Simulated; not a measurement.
In2Se3: why energy differences converge before total energies

Method: DFT PBEsol, scalar-relativistic, plane waves, PAW.

```
CELL_PARAMETERS angstrom
3.97541 0.00000 0.00000
1.98610 3.44403 0.00000
0.01644 0.02833 9.86408
ATOMIC_POSITIONS crystal
In 0.33315 0.33417 0.81037
In 0.66685 0.66583 0.18963
Se 0.00000 0.00000 0.00000
Se 0.33344 0.33118 0.32365
Se 0.66656 0.66882 0.67635
```

| Property | Result |
| --- | --- |
| Γ-centred k-mesh | 10×10×4 |
| occupation rule | Gaussian smearing, 0.01 eV |
| spin treatment | unpolarised |

A second cell has all atoms moved and the lattice slightly strained:

```yaml
crystal:
  lattice:
    - [3.99276, 0.03909, -0.00152]
    - [2.02863, 3.50612, -0.04325]
    - [0.01303, -0.09287, 9.96744]
  atoms:
    - { symbol: In, position: [0.35543, 0.33185, 0.81471] }
    - { symbol: In, position: [0.65069, 0.69514, 0.17993] }
    - { symbol: Se, position: [0.00541, 0.01023, 0.00361] }
    - { symbol: Se, position: [0.32110, 0.34796, 0.33082] }
    - { symbol: Se, position: [0.67969, 0.66794, 0.67457] }
```

It ran on a 8×8×4 mesh, another than the first cell's, which shifts the difference by nearly the same amount at every cutoff. Both were run at several values of the cutoff; energies per atom at zero smearing, errors against the largest value (600 eV), which isn't proved converged itself.

```tsv
cutoff	error, first cell (meV)	error, second cell (meV)
200 eV	5000.03	4988.97
250 eV	609.30	608.91
300 eV	44.16	43.91
350 eV	2.79	2.61
420 eV	1.04	1.00
```

At the largest value the second cell lies 35.61 meV/atom above the first. What is the error of that difference at each value, and where does each quantity come within 1 meV/atom?

The error of the difference is the second cell's error less the first's:
```
cutoff difference (meV) its error (meV)
200 eV             24.55           -11.06
250 eV             35.22            -0.39
300 eV             35.36            -0.25
350 eV             35.43            -0.18
420 eV             35.57            -0.04
```

No value below the largest brings the first cell's total energy within 1 meV/atom, while the difference is there from 250 eV on. Most of the error cancels, by a factor of about 177 in the median. A missing short wave mostly misdescribes the region near each nucleus, which both cells share; what doesn't cancel comes largely from the change of volume and bonding.

6 further runs of this set aren't shown.

Cost: 12 runs of about 5.4 core-minutes in all, on Intel Xeon 6975P-C (Granite Rapids) (shared hosts).